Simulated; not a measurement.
Computed with DFT PBE, scalar-relativistic, plane waves, PAW. Settings: cutoff 420 eV, Γ-centred meshes no coarser than 0.19 Å⁻¹ for metals and 0.3 Å⁻¹ for insulators (2π included), Gaussian smearing.

Temperature and zero-point effects are left out. Larger cells and other orderings weren't all tried, so the list isn't exhaustive. The k mesh leaves about 4 meV/atom of noise in metals. Spin–orbit coupling is left out. No run is spin-polarised.

23 distinct structures were compared, and only named types are asked about.

(1) Which is lower for Ir, the dhcp or the hcp structure, and by how much?

(2) Which is lower for Ir, the omega or the fcc structure, and by how much?

(3) Which is lower for Ir, the beta-tungsten (A15) or the dhcp structure, and by how much?

Answers

(1) The dhcp structure, by 39 meV/atom. It takes 14.5 Å³/atom against 14.6.

(2) The fcc structure, by 336 meV/atom. It takes 14.5 Å³/atom against 15.0.

(3) The dhcp structure, by 488 meV/atom. It takes 14.5 Å³/atom against 15.1.

Time and hardware: 42 of the runs behind this (PBE cell relaxation) took 2.8 s to 4.3 min of wall time each (median 66 s), on 1 to 4 threads of various Arm Neoverse and Intel Xeon processors (where recorded). Some hosts were shared, and the program was a development build.
